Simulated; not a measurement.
Runs of the program on ZnS (Wurtzite-2H). It takes space group P6_3mc (No. 186, hexagonal). Conventional cell: a = 3.811 Å, b = 3.811 Å, c = 6.234 Å, α = 90.00°, β = 90.00°, γ = 120.00°. Around Zn (site symmetry 3m) lie 4 S at 2.31 to 2.40 Å. S (site symmetry 3m) has 4 Zn at 2.31 to 2.40 Å as nearest neighbours.

```tsv
task	level	cutoff (eV)	basis error allowed	gap on the mesh (eV)	pressure (GPa)	V0 of scaled cells (Å³/atom)	B0 (GPa)	largest force (eV/Å)
band structure	r2SCAN	264	0.002 eV/atom	(b)	0.2	-	-	0.32
equation of state	PBEsol	-	0.002 eV/atom	-	-	19.27	78	-
single point	PBE	288	0.001 eV/atom	2.25	2.3	-	-	0.32
equation of state	r2SCAN	-	0.002 eV/atom	-	-	19.64	78	-
band structure	PBEsol	264	0.002 eV/atom	2.11	-1.3	-	-	0.31
band structure	LDA	265	0.002 eV/atom	(a)	-3.9	-	-	0.30
equation of state	LDA	-	0.002 eV/atom	-	-	18.63	86	-
equation of state	PBE	-	0.001 eV/atom	-	-	20.23	69	-
```

Alike in all rows: potentials or basis all-electron LAPW, scalar-relativistic; no spin polarisation; cell as given; k mesh 8 × 8 × 5; smearing fermi-dirac 0.05 eV.

**Question.** Estimate the missing entries.

**Answer.** (a) 1.99; (b) 2.83.

Caveats: the cell was scaled at fixed shape and fractional positions, which overstates the stiffness of a crystal with free parameters, most of all of layers and chains (some runs); an odd mesh through Γ misses points on the zone boundary, where band edges often lie (some runs).

Not every run made on this cell is shown here.

Time and hardware: 8 timed runs behind this (inputs of 4 atoms) took 26 s to 3.4 min of wall time each (median 99 s), on 2 threads of Arm Neoverse V1 or Intel Xeon Platinum 8375C (Ice Lake). Of these: PBE single point, 26 s; LDA band structure, 31 s; r2SCAN band structure, 35 s; LDA equation of state, 2.7 min; PBE equation of state, 2.9 min; r2SCAN equation of state, 3.4 min. This isn't a like-for-like benchmark. The hosts were shared, and the program was a development build.
